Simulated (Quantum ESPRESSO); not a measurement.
# SnS2 (Berndtite-2T) (P-3m1) in Quantum ESPRESSO: a series of runs, part 2 of 4

Quantum ESPRESSO 7.5. Earlier steps stand in the parts before.

## 3. Phonons, AM05

pw.in reads:

```
&CONTROL
  calculation = 'scf'
  prefix = 'pwscf'
  outdir = './tmp'
  pseudo_dir = './pseudo'
  tprnfor = .true.
  tstress = .true.
  disk_io = 'low'
/
&SYSTEM
  ibrav = 0
  nat = 3
  ntyp = 2
  ecutwfc = 72
  nbnd = 20
  input_dft = 'XC-000I-000I-120L-135L-000I-000I'
  occupations = 'smearing'
  smearing = 'fd'
  degauss = 0.00367493
/
&ELECTRONS
  conv_thr = 6d-10
  electron_maxstep = 120
  mixing_beta = 0.5
/
ATOMIC_SPECIES
Sn   118.7100 Sn.upf
S     32.0600 S.upf
CELL_PARAMETERS angstrom
   3.6390000000    0.0000000000    0.0000000000
  -1.8195000000    3.1514664444    0.0000000000
   0.0000000000    0.0000000000    5.8680000000
ATOMIC_POSITIONS crystal
Sn     0.0000000000    0.0000000000    0.0000000000
S      0.6666666667    0.3333333333    0.7500000000
S      0.3333333333    0.6666666667    0.2500000000
K_POINTS automatic
6 6 4 0 0 1
```

relax.in reads:

```
&CONTROL
  calculation = 'vc-relax'
  prefix = 'pwscf'
  outdir = './tmp'
  pseudo_dir = './pseudo'
  tprnfor = .true.
  tstress = .true.
  disk_io = 'low'
  nstep = 40
  forc_conv_thr = 0.0001
  etot_conv_thr = 1d-06
/
&SYSTEM
  ibrav = 0
  nat = 3
  ntyp = 2
  ecutwfc = 72
  nbnd = 20
  input_dft = 'XC-000I-000I-120L-135L-000I-000I'
  occupations = 'smearing'
  smearing = 'fd'
  degauss = 0.00367493
/
&ELECTRONS
  conv_thr = 6d-10
  electron_maxstep = 120
  mixing_beta = 0.5
/
&IONS
  ion_dynamics = 'bfgs'
/
&CELL
  cell_dynamics = 'bfgs'
  press = 0
  press_conv_thr = 0.2
/
ATOMIC_SPECIES
Sn   118.7100 Sn.upf
S     32.0600 S.upf
CELL_PARAMETERS angstrom
   3.6390000000    0.0000000000    0.0000000000
  -1.8195000000    3.1514664444    0.0000000000
   0.0000000000    0.0000000000    5.8680000000
ATOMIC_POSITIONS crystal
Sn     0.0000000000    0.0000000000    0.0000000000
S      0.6666666667    0.3333333333    0.7500000000
S      0.3333333333    0.6666666667    0.2500000000
K_POINTS automatic
6 6 4 0 0 1
```

scf2.in reads:

```
&CONTROL
  calculation = 'scf'
  prefix = 'pwscf'
  outdir = './tmp'
  pseudo_dir = './pseudo'
  tprnfor = .true.
  tstress = .true.
  disk_io = 'low'
/
&SYSTEM
  ibrav = 0
  nat = 3
  ntyp = 2
  ecutwfc = 72
  nbnd = 20
  input_dft = 'XC-000I-000I-120L-135L-000I-000I'
  occupations = 'fixed'
/
&ELECTRONS
  conv_thr = 1d-13
  electron_maxstep = 120
  mixing_beta = 0.5
  startingpot = 'file'
  startingwfc = 'file'
/
ATOMIC_SPECIES
Sn   118.7100 Sn.upf
S     32.0600 S.upf
CELL_PARAMETERS angstrom
   3.6632108896    0.0000000000    0.0000000000
  -1.8316054448    3.1724336899    0.0000000000
   0.0000000000    0.0000000000    6.3313467474
ATOMIC_POSITIONS crystal
Sn     0.0000000000    0.0000000000    0.0000000000
S      0.6666666667    0.3333333333    0.7679603733
S      0.3333333333    0.6666666667    0.2320396267
K_POINTS automatic
6 6 4 0 0 1
```

ph.in reads:

```
phonons of SnS2
&INPUTPH
  prefix = 'pwscf'
  outdir = './tmp'
  tr2_ph = 1d-16
  fildyn = 'dyn'
  niter_ph = 60
  alpha_mix(1) = 0.7
  epsil = .true.
/
0.0000000000 0.0000000000 0.0000000000
```

dynmat.in reads:

```
&INPUT
  fildyn = 'dyn'
  asr = 'crystal'
  lperm = .true.
  filout = 'dynmat.disp'
  fileig = 'dynmat.eig'
/
```

dynmat_lo.in reads:

```
&INPUT
  fildyn = 'dyn'
  asr = 'crystal'
  filout = 'dynmat_lo.disp'
  fileig = 'dynmat_lo.eig'
  q(1) = 0
  q(2) = 0
  q(3) = 1
/
```

Potentials or basis: PseudoDojo 0.4.1 SR PBE standard.

Command:

```console
$ OMP_NUM_THREADS=1 pw.x -in pw.in > pw.out
$ OMP_NUM_THREADS=1 pw.x -in relax.in > relax.out
$ OMP_NUM_THREADS=1 pw.x -in scf2.in > scf2.out
$ OMP_NUM_THREADS=1 ph.x -in ph.in > ph.out
$ OMP_NUM_THREADS=1 dynmat.x -in dynmat.in > dynmat.out
$ OMP_NUM_THREADS=1 dynmat.x -in dynmat_lo.in > dynmat_lo.out
```

pw.out:

```text
This program is part of the open-source Quantum ESPRESSO suite
     for quantum simulation of materials; please cite
         "P. Giannozzi et al., J. Phys.:Condens. Matter 21 395502 (2009);
         "P. Giannozzi et al., J. Phys.:Condens. Matter 29 465901 (2017);
         "P. Giannozzi et al., J. Chem. Phys. 152 154105 (2020);
     in publications or presentations arising from this work. More details at

     IMPORTANT: XC functional enforced from input :
     Exchange-correlation= XC-000I-000I-120L-135L-000I-000I
                           (   0   0 120 135   0   0   0)
     Any further DFT definition will be discarded
     Please, verify this is what you really want

     Message from routine setup:
     using ibrav=0 with symmetry is DISCOURAGED, use correct ibrav instead

     G-vector sticks info
     --------------------
     sticks:   dense  smooth     PW     G-vecs:    dense   smooth      PW
     Sum         931     931    265                37493    37493    5781

     Using Slab Decomposition

     bravais-lattice index     =            0
     lattice parameter (alat)  =       6.8767  a.u.
     unit-cell volume          =     454.1313 (a.u.)^3
     number of atoms/cell      =            3
     number of atomic types    =            2
     number of electrons       =        26.00
     number of Kohn-Sham states=           20
     kinetic-energy cutoff     =      72.0000  Ry
     charge density cutoff     =     288.0000  Ry
     scf convergence threshold =      6.0E-10
     mixing beta               =       0.5000
     number of iterations used =            8  plain     mixing
     Exchange-correlation= XC-000I-000I-120L-135L-000I-000I
                           (   0   0 120 135   0   0   0)

     celldm(1)=   6.876713  celldm(2)=   0.000000  celldm(3)=   0.000000
     celldm(4)=   0.000000  celldm(5)=   0.000000  celldm(6)=   0.000000

     crystal axes: (cart. coord. in units of alat)
               a(1) = (   1.000000   0.000000   0.000000 )
               a(2) = (  -0.500000   0.866025   0.000000 )
               a(3) = (   0.000000   0.000000   1.612531 )

     reciprocal axes: (cart. coord. in units 2 pi/alat)
               b(1) = (  1.000000  0.577350 -0.000000 )
               b(2) = (  0.000000  1.154701  0.000000 )
               b(3) = (  0.000000 -0.000000  0.620143 )

     PseudoPot. # 1 for Sn read from file:
     Sn.upf
     Pseudo is Norm-conserving + core correction, Zval = 14.0
     Generated using ONCVPSP code by D. R. Hamann
     Using radial grid of 1628 points,  6 beta functions with:
                l(1) =   0
                l(2) =   0
                l(3) =   1
                l(4) =   1
                l(5) =   2
                l(6) =   2

     PseudoPot. # 2 for S  read from file:
     S.upf
     Pseudo is Norm-conserving + core correction, Zval =  6.0
     Generated using ONCVPSP code by D. R. Hamann
     Using radial grid of 1146 points,  6 beta functions with:
                l(1) =   0
                l(2) =   0
                l(3) =   1
                l(4) =   1
                l(5) =   2
                l(6) =   2

     atomic species   valence    mass     pseudopotential
     Sn               14.00   118.71000     Sn( 1.00)
     S                 6.00    32.06000     S ( 1.00)

     12 Sym. Ops., with inversion, found

   Cartesian axes

     site n.     atom                  positions (alat units)
         1        Sn     tau(   1) = (   0.0000000   0.0000000   0.0000000  )
         2        S      tau(   2) = (   0.5000000   0.2886751   1.2093982  )
         3        S      tau(   3) = (  -0.0000000   0.5773503   0.4031327  )

     number of k points=    20  Fermi-Dirac smearing, width (Ry)=  0.0037
                       cart. coord. in units 2pi/alat
        k(    1) = (   0.0000000   0.0000000   0.0775179), wk =   0.0277778
        k(    2) = (   0.0000000   0.0000000   0.2325537), wk =   0.0277778
        k(    3) = (   0.0000000   0.1924501   0.0775179), wk =   0.0833333
        k(    4) = (   0.0000000   0.1924501   0.2325537), wk =   0.0833333
        k(    5) = (   0.0000000   0.3849002   0.0775179), wk =   0.0833333
        k(    6) = (   0.0000000   0.3849002   0.2325537), wk =   0.0833333
[... 12 lines left out ...]
        k(   19) = (  -0.1666667   0.4811252  -0.0775179), wk =   0.1666667
        k(   20) = (  -0.1666667   0.4811252  -0.2325537), wk =   0.1666667

     Dense  grid:    37493 G-vectors     FFT dimensions: (  40,  40,  60)

     WARNING: libxc functional with ID  120 depends
      on external parameters: check the user_guide of
      QE if you need to modify them or to check their
      default values.

     WARNING: libxc functional with ID  135 depends
      on external parameters: check the user_guide of
      QE if you need to modify them or to check their
      default values.

     Initial potential from superposition of free atoms

     starting charge      25.9984, renormalised to      26.0000
     Starting wfcs are   17 randomized atomic wfcs +    3 random wfcs

     Self-consistent Calculation

     iteration #  1     ecut=    72.00 Ry     beta= 0.50
     Davidson diagonalization with overlap
     ethr =  1.00E-02,  avg # of iterations =  5.2

     Threshold (ethr) on eigenvalues was too large:
     Diagonalizing with lowered threshold

     Davidson diagonalization with overlap
     ethr =  4.23E-04,  avg # of iterations =  2.9

     total energy              =    -201.05549085 Ry
     estimated scf accuracy    <       0.10924754 Ry

     iteration #  2     ecut=    72.00 Ry     beta= 0.50
     Davidson diagonalization with overlap
     ethr =  4.20E-04,  avg # of iterations =  2.0
[... 43 lines left out ...]
     total energy              =    -201.08041719 Ry
     estimated scf accuracy    <          3.4E-09 Ry

     iteration #  9     ecut=    72.00 Ry     beta= 0.50
     Davidson diagonalization with overlap
     ethr =  1.31E-11,  avg # of iterations =  2.6

     End of self-consistent calculation

          k = 0.0000 0.0000 0.0775 (  4704 PWs)   bands (ev):

   -14.0889 -14.0889 -14.0458 -14.0160 -14.0160  -7.0996  -5.0534   1.1985
     6.1219   6.1219   6.4398   6.4398   6.4644   8.9657  10.3736  12.1062
    12.1062  15.6405  16.0986  16.0986

          k = 0.0000 0.0000 0.2326 (  4698 PWs)   bands (ev):

   -14.0889 -14.0889 -14.0456 -14.0160 -14.0160  -6.9778  -5.3208   1.9605
     5.1306   6.0610   6.0610   6.5380   6.5380   9.7497  10.4300  11.9190
    11.9190  15.5496  15.7114  15.7114
[... 19 lines left out ...]
          k = 0.0000 0.3849 0.2326 (  4681 PWs)   bands (ev):

   -14.1498 -14.0534 -14.0502 -13.9993 -13.9978  -5.8181  -4.6078   0.4669
     2.8371   4.6538   4.8441   5.7068   6.2803   8.4536  11.7807  13.1560
    13.5098  13.8140  16.5538  16.9501

          k = 0.0000-0.5774 0.0775 (  4664 PWs)   bands (ev):

   -14.1722 -14.0587 -14.0516 -13.9842 -13.9813  -5.1364  -4.4781  -0.1894
     2.2487   4.1034   4.2054   5.8437   6.4393   8.3598  11.2132  12.7878
    12.9565  13.9832  17.0803  18.0315

          k = 0.0000-0.5774 0.2326 (  4684 PWs)   bands (ev):

   -14.1725 -14.0588 -14.0517 -13.9840 -13.9813  -5.0636  -4.5276  -0.3094
     1.9280   4.3202   4.7448   6.1067   6.1864   8.1730  11.4133  12.4784
    13.1175  13.5420  17.1399  18.7111

          k = 0.1667 0.2887 0.0775 (  4695 PWs)   bands (ev):

   -14.1271 -14.0674 -14.0374 -14.0224 -13.9972  -6.1916  -4.5190   0.8886
     3.3084   3.6250   5.3371   5.6355   6.6442   9.5427  12.2556  12.5799
    13.3524  13.9386  14.5779  17.0171
[... 25 lines left out ...]
          k = 0.3333 0.5774 0.2326 (  4686 PWs)   bands (ev):

   -14.1117 -14.1117 -14.0180 -14.0180 -13.9904  -4.5479  -4.5479  -0.4448
     2.6891   2.6891   3.1786   6.2790   6.2790   9.6588  12.3063  12.3063
    13.9286  15.1931  16.2985  16.2985

          k = 0.0000 0.1925-0.0775 (  4681 PWs)   bands (ev):

   -14.1068 -14.0722 -14.0345 -14.0255 -14.0149  -6.7859  -4.8371   1.2411
     4.1808   5.2975   5.3377   6.6924   6.7066   9.7818  11.1889  12.2165
    12.5138  14.3657  16.0170  16.2904

          k = 0.0000 0.1925-0.2326 (  4689 PWs)   bands (ev):

   -14.1069 -14.0722 -14.0344 -14.0255 -14.0149  -6.6662  -5.0855   1.7491
     4.2482   5.2679   5.4119   5.9125   6.5855   9.7265  11.4800  12.4919
    12.5513  14.2357  15.4113  16.4819

          k = 0.0000 0.3849-0.0775 (  4702 PWs)   bands (ev):

   -14.1496 -14.0534 -14.0500 -13.9994 -13.9978  -5.9270  -4.4445   0.6350
     2.5715   4.0769   4.5189   6.4713   6.5553   8.9291  11.4345  12.8613
    12.9326  13.5304  16.3044  17.9201

          k = 0.0000 0.3849-0.2326 (  4681 PWs)   bands (ev):

   -14.1498 -14.0534 -14.0501 -13.9993 -13.9978  -5.8202  -4.6113   0.6268
     2.5272   4.5981   4.6275   6.1506   6.3335   8.8385  11.5156  12.6337
    13.3200  13.4872  16.8638  17.6505

          k =-0.1667 0.4811-0.0775 (  4678 PWs)   bands (ev):

   -14.1483 -14.0699 -14.0449 -14.0028 -13.9834  -5.2373  -4.3580  -0.0705
     2.4670   3.6536   4.0789   5.5571   6.1023   9.0440  12.4098  12.9831
    13.4974  13.7443  15.8924  17.5904

          k =-0.1667 0.4811-0.2326 (  4687 PWs)   bands (ev):

   -14.1485 -14.0700 -14.0449 -14.0027 -13.9833  -5.1557  -4.4391  -0.0928
     2.2248   3.4942   4.2088   5.8928   6.4608   9.2698  11.8545  12.9383
    13.1977  13.7294  16.4762  16.9004

     the Fermi energy is     7.4637 ev

!    total energy              =    -201.08041719 Ry
     estimated scf accuracy    <          1.6E-10 Ry
     smearing contrib. (-TS)   =      -0.00000001 Ry
     internal energy E=F+TS    =    -201.08041718 Ry

     The total energy is F=E-TS. E is the sum of the following terms:
     one-electron contribution =     -83.80535950 Ry
     hartree contribution      =      56.38284824 Ry
     xc contribution           =     -56.08521853 Ry
     ewald contribution        =    -117.57268739 Ry

     convergence has been achieved in   9 iterations

     Forces acting on atoms (cartesian axes, Ry/au):

     atom    1 type  1   force =    -0.00000000    0.00000000    0.00000000
     atom    2 type  2   force =    -0.00000000   -0.00000000   -0.00258713
     atom    3 type  2   force =     0.00000000    0.00000000    0.00258713

     Total force =     0.003659     Total SCF correction =     0.000007

     Computing stress (Cartesian axis) and pressure

          total   stress  (Ry/bohr**3)                   (kbar)     P=       19.40
   0.00012697  -0.00000000  -0.00000000           18.68       -0.00       -0.00
   0.00000000   0.00012697  -0.00000000            0.00       18.68       -0.00
   0.00000000   0.00000000   0.00014172            0.00        0.00       20.85

=------------------------------------------------------------------------------=
   JOB DONE.
=------------------------------------------------------------------------------=
```

It took 25 min on 1 thread of Arm Neoverse V1, shared host; peak memory 0.11 GiB.

Results:

| Item | Value |
| --- | --- |
| Free energy | -2735.8752 eV |
| Relaxed volume | 24.53 Å³/atom |
| Relaxed cell | a = 3.663 Å, b = 3.663 Å, c = 6.331 Å, α = 90.00°, β = 90.00°, γ = 120.00° |
| Space group after relaxing (to 0.05 Å) | P-3m1 (No. 164) |
| Pressure after relaxing | 0.2 GPa |
| Electronic dielectric tensor (diagonal) | 8.39, 8.39, 4.46 |
| Born charges (mean of the diagonal) | Sn +3.75; S -1.94 e |
| Highest phonon frequency at Γ, LO-TO splitting left out | 341 cm⁻¹ |
| Static dielectric tensor (diagonal) | 18.13, 18.13, 4.73 |

Step by step:
| step | energy change (eV) | largest force (eV/Å) | pressure (GPa) | volume (Å³) |
| --- | --- | --- | --- | --- |
| 1 | 0.0000 | 0.0665 | 1.94 | 67.30 |
| 2 | -0.0062 | 0.0478 | 1.04 | 67.96 |
| 3 | -0.0094 | 0.1325 | 0.27 | 68.67 |
| 4 | -0.0111 | 0.1589 | -0.12 | 69.18 |
| 5 | -0.0129 | 0.1574 | -0.34 | 69.66 |
| 6 | -0.0156 | 0.1322 | -0.49 | 70.27 |
| 7 | -0.0189 | 0.0797 | -0.52 | 71.05 |
| 8 | -0.0224 | 0.0028 | -0.40 | 72.01 |
| 9 | -0.0251 | 0.0836 | -0.14 | 72.89 |
| 10 | -0.0275 | 0.1154 | 0.09 | 73.35 |
| 11 | -0.0303 | 0.0904 | 0.28 | 73.60 |
| 12 | -0.0310 | 0.0305 | 0.18 | 73.50 |
| 13 | -0.0311 | 0.0055 | 0.06 | 73.51 |
| 14 | -0.0311 | 0.0004 | 0.01 | 73.58 |

Final structure:
```cif
data_structure
_symmetry_space_group_name_H-M 'P 1'
_symmetry_Int_Tables_number 1
_cell_length_a 3.6632
_cell_length_b 3.6632
_cell_length_c 6.3313
_cell_angle_alpha 90.000
_cell_angle_beta 90.000
_cell_angle_gamma 120.000
_cell_volume 73.58
loop_
_atom_site_label
_atom_site_type_symbol
_atom_site_fract_x
_atom_site_fract_y
_atom_site_fract_z
_atom_site_occupancy
Sn1 Sn 0.00000 0.00000 0.00000 1
S1 S 0.66667 0.33333 0.76796 1
S2 S 0.33333 0.66667 0.23204 1
```

Levels at points of the mesh, in eV from the valence-band top:
| k point | band 11 | band 12 | band 13 | band 14 | band 15 | band 16 |
| --- | --- | --- | --- | --- | --- | --- |
| (0.00, 0.00, 0.12) | -0.40 | -0.17 | -0.17 | 2.21 | 3.72 | 5.38 |

Phonon frequencies in cm⁻¹ (negative: imaginary):
```csv
q point,frequencies
"(0.000, 0.000, 0.000)",-8 -8 -8 196 196 203 203 304 341
```

Electronic dielectric tensor:
```
8.39 0.00 0.00
0.00 8.39 0.00
0.00 0.00 4.46
```

Born effective charge tensors (e):
atom 1, Sn
```
4.92 0.00 0.00
0.00 4.92 0.00
0.00 0.00 1.42
```
atom 2, S
```
-2.56  0.00  0.00
 0.00 -2.56  0.00
 0.00  0.00 -0.71
```
atom 3, S
```
-2.56  0.00  0.00
 0.00 -2.56  0.00
 0.00  0.00 -0.71
```

Optical modes at Γ, degenerate ones joined, polar ones without the macroscopic field:
```tsv
cm⁻¹	components	symmetry	active in	IR intensity, summed ((D/Å)²/amu)
196	2	Eg	Raman	0.00
203	2	Eu	IR	27.57
304	1	A1g	Raman	0.00
340	1	A2u	IR	1.11
```

Zone-centre frequencies without and with the macroscopic field along z (cm⁻¹):
|  | optical modes in rising order |
| --- | --- |
| without | 196 196 203 203 304 340 |
| with the field | 196 196 203 203 304 351 |

Static dielectric tensor, electrons and zone-centre modes:
```
18.13  0.00  0.00
 0.00 18.13  0.00
 0.00  0.00  4.73
```

Caveat: the mesh is thin for the dielectric tensor, Born charges and intensities, which usually come out too large; the potentials were made for another functional, which shifts forces and pressure; the layers were relaxed without a dispersion term, so their spacing and the soft interlayer modes are unreliable; the Born charges break their sum rule by 0.13 e, a sign of too thin a mesh; this functional lacks dispersion, which binds the layers, so the pressure and a relaxed spacing across them are unreliable.

(Part 2 of 4 ends here.)
